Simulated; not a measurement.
TlBr under changes of volume

One of the cells (31.522 Å³/atom); the others are scaled copies at fixed shape and fractional positions:

```
Tl Br
1.0
     3.98000    0.00000    0.00000
     0.00000    3.98000    0.00000
     0.00000    0.00000    3.98000
Tl Br
1 1
Direct
  0.00000 0.00000 0.00000
  0.50000 0.50000 0.50000
```

```yaml
Program: an electronic-structure code
Functional: PBE0
Potentials_or_basis: built-in PAW
Cutoff: "420 eV (not typed: the program's choice for these potentials)"
k_mesh: 4 × 4 × 4
Occupations: fermi-dirac, width 0.05 eV
Spin: no spin polarisation
```

| volume (Å³/atom) | energy over the lowest point (meV/atom) | pressure (GPa) | gap on the mesh (eV) |
| --- | --- | --- | --- |
| 29.631 | 25.02 | 2.8 | 2.97 |
| 30.262 | 15.47 | 2.1 | 3.04 |
| 30.892 | 8.40 | 1.5 | 3.11 |
| 31.522 | 3.65 | 0.9 | 3.18 |
| 32.153 | 0.92 | 0.5 | 3.24 |
| 32.783 | 0.00 | 0.0 | 3.30 |
| 33.414 | ? | ? | ? |

**Question.** What does the run at 33.414 Å³/atom give?

**Answer.** Energy over the lowest point 0.68 meV/atom; pressure -0.4 GPa; gap on the mesh 3.36 eV.

Worked out: A Birch-Murnaghan fit of order 3 (a polynomial in V^(-2/3)) to the other rows has its minimum at 32.80 Å³/atom, just outside them, with B0 = V·E''(V) = 22 GPa and B' = 4.5. It gives 0.74 meV/atom at 33.414 Å³/atom, against the run's 0.68, and -dE/dV = -0.4 GPa, against -0.4. A straight line through the other rows of the gap, of slope 3.28 eV per unit of ln V (its deformation potential), extrapolates to 3.37 eV, against the run's 3.36.

Energies are extrapolated to zero smearing.

Caveats: spin-orbit coupling is left out, which as a rule narrows the gap of such compounds by several tenths of an eV; the PAW data sets come from PBE, with cores solved anew for the run's functional, which leaves a small shift of forces and pressure; the thresholds are loose for stress.

A mesh can miss the band edges.

Cost: 7 timed runs behind this (PBE0 single point; inputs of 2 atoms) took 5.7 to 6.2 s of wall time each (median 6 s), on one NVIDIA H100 GPU, with 2 threads of AMD EPYC 7R13 (Zen 3). The hosts were shared with other jobs. The program was a development build.
